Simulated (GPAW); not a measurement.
# TiS (P-6m2) in GPAW: single point with PBE

Aim: the single point of TiS with PBE.

Program: GPAW 26.7.0. These are calculated values, not measurements. Logs are shortened: lines on timing, memory, paths and dates and some standing lists are left out, and cuts for length are marked. The log counts tension as positive stress, the text compression.

**1. Starting point**

The structure is hexagonal, space group P-6m2 (No. 187). Conventional cell: a = 3.267 Å, b = 3.267 Å, c = 3.217 Å, α = 90.00°, β = 90.00°, γ = 120.00°. Around Ti (site symmetry -6m2) lie 6 S at 2.48 Å. S (site symmetry -6m2) is surrounded by 6 Ti at 2.48 Å.

The cell comes from a database or a generator and needn't be the stable form of this composition.

**2. Single point, PBE**

File run.py:

```python
from ase.io import read
from gpaw import PW
from gpaw.dft import DFT

atoms = read('TiS.xyz')

dft = DFT(atoms,
          mode=PW(600),
          xc='PBE',
          kpts={'size': (9, 9, 8), 'gamma': True},
          occupations={'name': 'fermi-dirac', 'width': 0.05},
          nbands=19,
          convergence={'density': 1e-05, 'energy': 1e-05},
          maxiter=150,
          txt='gpaw.txt')
print(f'Energy: {dft.calculate_energy():.6f} eV')
print('Forces (eV/A):')
print(dft.calculate_forces().round(4))
print('Stress (eV/A^3):', dft.calculate_stress().round(6))
dft.write_gpw_file('gs.gpw')
```

File TiS.xyz:

```xyz
2
Lattice="3.2671707815 0.0000000000 0.0000000000 -1.6335853908 2.8294528953 0.0000000000 0.0000000000 0.0000000000 3.2170621100" Properties=species:S:1:pos:R:3 pbc="T T T"
Ti     1.6335853909      0.9431509650      0.0000000000
S      0.0000000000      0.0000000000      1.6085310550
```

Potentials or basis: GPAW PAW data sets (gpaw-data 1.2.1), pw.

Started as:

```sh
OMP_NUM_THREADS=1 python run.py
```

gpaw.txt:

```text
Diagonalizing LCAO Hamiltonian
Converting LCAO to pw mode

       S

            Ti

Atoms  # Å, Bohr magnetons
|   | symbol |        x |        y |        z |    initial magnetic moments |
|---|--------|----------|----------|----------|-----------------------------|
| 0 |     Ti | 1.633585 | 0.943151 | 0.000000 | ( 0.0000,  0.0000,  0.0000) |
| 1 |      S | 0.000000 | 0.000000 | 1.608531 | ( 0.0000,  0.0000,  0.0000) |

Unit cell  # Å
| periodic |         x |        y |        z |  lengths |     angles |
|----------|-----------|----------|----------|----------|------------|
|      yes |  3.267171 | 0.000000 | 0.000000 | 3.267171 |  90.000000 |
|      yes | -1.633585 | 2.829453 | 0.000000 | 3.267171 |  90.000000 |
|      yes |  0.000000 | 0.000000 | 3.217062 | 3.217062 | 120.000000 |

Number of symmetries: 12
Symmetry operations  # r_c * U_cc + t_c -> r_c
|    | kind |            matrix            |
|----|------|------------------------------|
|  0 |  σ   |  1, 1, 0,  0,-1, 0,  0, 0, 1 |
|  1 |  C2  |  1, 1, 0,  0,-1, 0,  0, 0,-1 |
|  2 |  E   |  1, 0, 0,  0, 1, 0,  0, 0, 1 |
|  3 |  σ   |  1, 0, 0,  0, 1, 0,  0, 0,-1 |
|  4 |  C3  |  0, 1, 0, -1,-1, 0,  0, 0, 1 |
|  5 |  S3  |  0, 1, 0, -1,-1, 0,  0, 0,-1 |
|  6 |  σ   |  0,-1, 0, -1, 0, 0,  0, 0, 1 |
|  7 |  C2  |  0,-1, 0, -1, 0, 0,  0, 0,-1 |
|  8 |  σ   | -1, 0, 0,  1, 1, 0,  0, 0, 1 |
|  9 |  C2  | -1, 0, 0,  1, 1, 0,  0, 0,-1 |
| 10 |  C3  | -1,-1, 0,  1, 0, 0,  0, 0, 1 |
| 11 |  S3  | -1,-1, 0,  1, 0, 0,  0, 0,-1 |

BZ-sampling:
  Number of BZ points: 648
  Number of IBZ points: 60

  Monkhorst-Pack size: [9, 9, 8]
  Monkhorst-Pack shift: [0.0, 0.0, 0.0625]

K-points  # in reciprocal-cell coordinates
|     |                                coordinates |     weight |
|-----|--------------------------------------------|------------|
|   0 | (  0.00000000,   0.00000000,   0.00000000) | 0.00154321 |
|   1 | (  0.00000000,   0.00000000,   0.12500000) | 0.00308642 |
|   2 | (  0.00000000,   0.00000000,   0.25000000) | 0.00308642 |
|   3 | (  0.00000000,   0.00000000,   0.37500000) | 0.00308642 |
|   4 | (  0.00000000,   0.00000000,   0.50000000) | 0.00154321 |
|   5 | (  0.11111111,   0.00000000,   0.00000000) | 0.00925926 |
|   6 | (  0.11111111,   0.00000000,   0.12500000) | 0.01851852 |
|   7 | (  0.11111111,   0.00000000,   0.25000000) | 0.01851852 |
|   8 | (  0.11111111,   0.00000000,   0.37500000) | 0.01851852 |
|   9 | (  0.11111111,   0.00000000,   0.50000000) | 0.00925926 |
| ... |                                            |            |
|  59 | (  0.44444444,   0.44444444,   0.50000000) | 0.00925926 |

Plane wave coefficients: 1021
Cutoff: 600.0 eV

Spin-components: 1 (collinear spins)
Bands:           19
Projectors:      11
Spin-degeneracy: 2
Datatype:        complex128

Density:
  Valence electrons: 18.0
  Components: 1
  Grid points: [20 20 20]
  Charge: 0.0  # |e|

Potential:
  Grid points: [20 20 20]

species:
  Ti:
    name:    Titanium
    Z:       22.0
    valence: 12
    core:    10
    charge:  0.0  # [|e|]
    compensation charges:
      type: gauss
      rc: 0.38  # [Å]
      lmax: 2
    cutoffs:
      filter: 2.23  # [Å]
      core: 1.02  # [Å]
    projectors
    | kind |    occ | energy [eV] | rcut [Å] |
    |------|--------|-------------|----------|
    |   3s |  2.000 |     -62.623 |    1.270 |
    |   4s |  2.000 |      -4.466 |    1.270 |
    |   3p |  6.000 |     -38.862 |    1.058 |
    |   4p |  0.000 |      -1.466 |    1.058 |
    |   3d |  2.000 |      -4.258 |    1.058 |
    |    d |        |      22.953 |    1.058 |

    Using partial waves for Ti as LCAO basis

  S:
    name:    Sulfur
    Z:       16.0
    valence: 6
    core:    10
    charge:  0.0  # [|e|]
    compensation charges:
      type: gauss
      rc: 0.24  # [Å]
      lmax: 2
    cutoffs:
      filter: 1.77  # [Å]
      core: 1.66  # [Å]
    projectors
    | kind |    occ | energy [eV] | rcut [Å] |
    |------|--------|-------------|----------|
    |   3s |  2.000 |     -17.254 |    0.974 |
    |   3p |  4.000 |      -7.008 |    0.979 |
    |    s |        |       9.957 |    0.974 |
    |    p |        |      20.203 |    0.979 |
    |    d |        |       0.000 |    0.900 |

    Using partial waves for S as LCAO basis

Reference energy: -34081.634179  # eV

eigensolver:
  PPCG
  Converge bands: occupied
  niter=2

density mixing:
  MSR1-Mixer
  Pratt-step length: 0.05
  Maximum mixing coefficient: 0.75
  Old densities: 10
  SVD Regularization: 0.005
  Good broyden scale: 1.0
  Trust region scale: 1.0
  Backstep threshold: 4.0
  History deletion threshold: 6.0
  Fourier metric: weight=20.0, sigma=0.015

occupation numbers:
  Fermi-Dirac:
    width: 0.0500  # eV

poisson solver:
  ecut: 4800.0  # eV

xc functional:
  name: PBE with 2 nearest neighbor stencil

convergence criteria:
- Maximum integral of absolute [dens]ity change: 1e-05 electrons / valence electron
- Maximum [total energy] change in last 3 cyles: 1e-05 eV / valence electron
- Maximum integral of absolute [eigenst]ate change: 4e-08 eV^2 / valence electron
maximum number of iterations: 150

SCF iterations
|iter     | |      energy | eigst |  dens |
|---------|-|-------------|-------|-------|
|iter:   1| |  -13.829196 | +0.32 |       |
|iter:   2| |  -13.798647 | -2.13 | -1.32 |
|iter:   3| |  -13.716321 | -2.13 | -1.37 |
|iter:   4| |  -13.723072 | -3.27 | -1.78 |
|iter:   5| |  -13.725648 | -3.50 | -2.07 |
|iter:   6| |  -13.725753 | -4.51 | -2.80 |
|iter:   7| |  -13.725752c| -6.24 | -3.53 |
|iter:   8| |  -13.725753c| -7.24 | -4.13 |
|iter:   9| |  -13.725753c| -7.81c| -4.85 |
|iter:  10| |  -13.725753c| -8.63c| -5.69c|
SCF steps: 10
Energy contributions relative to reference atoms: (reference = -34081.634179)

Energy contributions:
  Kinetic:          13.388849
  Coulomb:         -12.803971
  Zero:              0.058925
  External:          0.000000
  Xc:              -14.368186
  Entropy:          -0.002738
  Spinorbit:         0.000000
  ----------------------------
  Free energy:     -13.727122
  Extrapolated:    -13.725753

Forces  # eV/Ang
|        x |        y |       z |
|----------|----------|---------|
| -0.00000 | -0.00000 | 0.00000 |  # Ti   0
|  0.00000 | -0.00000 | 0.00000 |  # S    1

Stress tensor  # eV/Ang^3
|         x |         y |         z |
|-----------|-----------|-----------|
| -0.001420 | -0.000000 |  0.000000 |
| -0.000000 | -0.001420 |  0.000000 |
|  0.000000 |  0.000000 | -0.000939 |

Writing to gs.gpw (mode='')

  __  _  _
 | _ |_)|_||  |
 |__||  | ||/\| - 26.7.0

Input parameters:
  mode=PW(ecut=600.0),
  convergence={'density': 1e-05, 'energy': 1e-05},
  kpts=MonkhorstPack(size=(9, 9, 8), gamma=True),
  maxiter=150,
  nbands=19,
  occupations=Occupations(name='fermi-dirac', width=0.05),
  xc=XC(name='PBE')
# Writing to gs.gpw (mode='')
```

Run time: 15 s. Hardware: 1 thread of Arm Neoverse V2, shared host; peak memory 0.16 GiB.

Results:

| Item | Value |
| --- | --- |
| Free energy | -13.7271 eV |
| Pressure | 0.2 GPa |
| Band gap on the k mesh | none (metal or under the smearing width) |

Levels at points of the mesh, in eV from the Fermi level:
```csv
k point,band 6,band 7,band 8,band 9,band 10,band 11,band 12,band 13
"(0.00, 0.00, 0.00)",-3.16,-3.16,-2.75,-2.13,1.30,1.30,2.61,2.61
"(0.00, 0.00, 0.50)",-7.91,-2.62,-2.62,-0.06,-0.06,1.69,1.85,1.85
```

**3. The reference run**

An earlier run on the cell as given: functional PBE; potentials or basis GPAW PAW data sets (gpaw-data 1.2.1); cutoff 600 eV; basis pw; k mesh 9 × 9 × 8; occupations fermi-dirac, width 0.05 eV; no spin polarisation.

- Pressure: 0.2 GPa
- Band gap on the k mesh: none (metal or under the smearing width)
